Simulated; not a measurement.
H interstitial in PtSe$_{2}$

Theory: DFT PBE, scalar-relativistic, plane waves, PAW. Run with 420 eV cutoff, 2×2×2 k-mesh, shifted by half a step, Gaussian smearing of 0.01 eV, collinear spin in charge 0 alone.

Host crystal, relaxed:

```
Pt Se
1.0
     3.75156    0.00000    0.00000
    -1.87578    3.24895    0.00000
     0.00000    0.00000    6.50133
Pt Se
1 2
Direct
  0.00000 0.00000 0.00000
  0.66667 0.33333 0.79903
  0.33333 0.66667 0.20097
```

Supercell of 48 atoms, rows in host cell vectors: -3 -1 -1; 1 3 1; 3 1 -1. Atoms relax at the host's cell, keeping the symmetry that the supercell leaves at the site. The cell is small, so energies carry finite-size errors of tenths of an eV. The host's Kohn–Sham gap is 0.82 eV. Atoms are taken from and returned to the elements' standard states. Charged cells are corrected for image charges with the computed static dielectric tensor (mean 13.5) and aligned with the host's potential at far atoms (alignment terms reach 0.07 eV). No band-filling term is added, and the Fermi level counts from the host's valence band top.

Spin-orbit coupling is left out, which matters for the bands and energies of heavy elements.

Defect: H interstitial set at (0.000, 0.000, 0.500) of the host cell. Before relaxation its nearest neighbours are 6 Se at 2.91 Å, 2 Pt at 3.25 Å.

```tsv
charge	E_f at the valence band top (eV)	over the neutral state (eV)	moment (μB)	largest move (Å)	atoms near the site
+1	2.46	0.26	0.00	0.07	2 Se at 2.85 Å, 4 Se at 2.88 Å, 2 Pt at 3.31 Å
0	2.20	0.00	1.00	0.02	6 Se at 2.90 Å, 2 Pt at 3.27 Å
-1	3.02	0.83	0.00	0.04	6 Se at 2.87 Å, 2 Pt at 3.26 Å
```

Among the charges computed the stable one is 0 at the valence band top and stays so across the gap. In charge +1 the extra carrier would gain by moving to a band edge of the host, so it isn't bound in the gap. Other sites of the defect weren't tried.

Time and hardware: 7 of the runs behind this took 4.1 s to 13 min of wall time each (median 94 s), on 1 to 4 threads of Arm Neoverse V2 (where recorded). Among them: PBE single point (48 atoms), 94 s on 4 threads; PBE relaxation (3 runs, 49 atoms), 6.7 to 13 min each on 4 threads. Launch command of the longest: `dft run input.yaml --threads 4 --pin off --max-ram 10240MiB --backend cpu --events-out ev --progress --plain --runs-dir out`. This isn't a like-for-like benchmark. Some machines were shared, so the times are rough. The program was a development build.
